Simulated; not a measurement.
# A table of calculated 23Na parameters

Method: Kohn–Sham DFT, r2SCAN, plane waves and PAW, scalar-relativistic, 500 eV cutoff. Q = 104.0 mb (Pyykkö 2018), I = 3/2. The cells come from the COD and the Materials Project (computed, not necessarily observed phases), with the atoms as given or relaxed (PBE, cell held). Calculated pressures reach 4 GPa in size and forces 0.5 eV/Å in them. Spin–orbit coupling is left out, which moves gradients at and beside heavy atoms (La, W) by some per cent and at some sites by far more. At most two sites a crystal are listed; metals, magnetic cells and gradients under 0.03 × 10²¹ V/m² (0.12 where the gap is under 1 eV) that symmetry doesn't force to zero are left out, and those under about 0.1 are uncertain even in sign.

```csv
crystal,space group,first shell of Na,C_Q (MHz),η
Na4Al3Ge3ClO12,P-43n,"3 O at 2.30 Å, 1 Cl at 2.67 Å; also 3 O at 3.28 Å",-0.598,0.00
Na2MoO4,Fd-3m,6 O at 2.39 Å,2.51,0.00
Na3VH6O7,R3,6 O at 2.33–2.72 Å,-2.04,0.21
Na6S2ClO8F,Fm-3m,"1 F at 2.22 Å, 4 O at 2.39 Å, 1 Cl at 2.78 Å",?,?
NaAlBr4,Pnma,6 Br at 2.95–3.10 Å,?,?
NaGaH8N2F6,Fm-3m,6 F at 2.36 Å,0,–
NaIO3,Pnma,6 O at 2.37–2.42 Å,1.68,0.40
NaLaMgWO6,C2/m,12 O at 2.49–3.13 Å,-2.45,0.07
```

Problem. Estimate the withheld values.

Solution. Na6S2ClO8F (1 F at 2.22 Å, 4 O at 2.39 Å, 1 Cl at 2.78 Å): C_Q = -0.422 MHz, η = 0.00; NaAlBr4 (6 Br at 2.95–3.10 Å): C_Q = -0.907 MHz, η = 0.95.

Where η is near 1 the sign of C_Q means little.

Cost: 8 timed runs behind this (inputs of 14 to 46 atoms) needed 11 s to 3.3 min of wall time each (median 52 s), on one thread of various AMD EPYC and Intel Xeon processors. Launch command of the longest: `dft run input.yaml --threads 1 --pin off --max-ram 2560MiB --backend cpu --events-out ev --progress --plain --runs-dir out`. The hosts were shared with other jobs. The program was a development build.
